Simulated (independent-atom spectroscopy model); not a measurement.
Electron backscattering and penetration of PtSeS

Material: PtSeS, density 7.977 g/cm³ (from a DFT-relaxed cell). Simulated by single-scattering Monte Carlo in a thick homogeneous target (6000 tracks per energy, so values carry statistical noise): Dirac partial-wave elastic cross sections of free atoms and continuous slowing down by the Joy-Luo formula, without straggling or secondary electrons. Tracks are followed down to 3 % of the beam energy or 100 eV, whichever is larger.

Beam tilt 30° from the normal.

| beam (keV) | backscatter coefficient | mean exit energy / beam energy | depth holding 99 % of tracks (nm) | median deposition depth (nm) | radius holding 90 % of exits (nm) |
| --- | --- | --- | --- | --- | --- |
| 3 | 0.42 | 0.73 | 72 | 19 | 35 |
| 5 | 0.43 | 0.74 | 140 | 40 | 76 |
| 25 | 0.46 | 0.76 | 1700 | 480 | 930 |

Run: 0.76 s of CPU time on 1 thread of Intel(R) Xeon(R) Processor @ 2.60GHz (shared host), peak memory 0.87 GiB.
